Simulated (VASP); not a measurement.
Crystal: ZnF2.

```
CELL_PARAMETERS angstrom
4.70480 0.00000 0.00000
0.00000 4.70480 0.00000
0.00000 0.00000 3.13380
ATOMIC_POSITIONS crystal
Zn 0.50000 0.50000 0.50000
Zn 0.00000 0.00000 0.00000
F 0.80240 0.19760 0.50000
F 0.69760 0.69760 0.00000
F 0.19760 0.80240 0.50000
F 0.30240 0.30240 0.00000
```

```yaml
Program: VASP 6.6.1
Task: single point
Functional: PBE
Potentials_or_basis: VASP PAW PBE potentials, release 64 (Zn, F)
Cutoff: 520 eV
k_mesh: 6 × 6 × 9
Occupations: fermi-dirac, width 0.05 eV
Spin: no spin polarisation
```

On this cell: pressure 6.6 GPa; largest force 0.012 eV/Å; band gap on the k mesh 3.47 eV, direct.

The same run follows on a disturbed copy (atoms moved at random, drawn with an rms of 0.05 Å):

```
Zn F
1.0
     4.70480    0.00000    0.00000
     0.00000    4.70480    0.00000
     0.00000    0.00000    3.13380
Zn F
2 4
Direct
  0.50345 0.50940 0.51549
  0.99657 0.00611 0.99459
  0.81194 0.20049 0.51529
  0.70656 0.69951 0.98923
  0.19875 0.79981 0.49218
  0.29703 0.30581 0.00567
```

**Question.** What changes?

**Answer.** The energy moves by +10.4 meV/atom; pressure 6.9 GPa; largest force 0.724 eV/Å; band gap on the k mesh 3.42 eV, direct.

Forces in eV/Å, atoms in the order of the input:
```
Zn  -0.104 -0.402 -0.466
Zn   0.425 -0.164  0.356
F   -0.484  0.319 -0.434
F   -0.160 -0.115  0.423
F   -0.080  0.191 -0.012
F    0.403  0.170  0.133
```

Stress tensor (GPa, compression positive):
```
 6.60  0.31  0.97
 0.31  6.72 -0.21
 0.97 -0.21  7.49
```

Caveats: an odd mesh through Γ misses points on the zone boundary, where band edges often lie.

Timing: of two timed runs behind this (PBE single point; inputs of 6 atoms), the shorter took 1.7 min of wall time and the longer 5.3 min, on one MPI rank of Intel Xeon Platinum 8488C (Sapphire Rapids). Launch command: `mpirun -np 1 vasp_std > vasp.out`. The hosts were shared with other jobs.
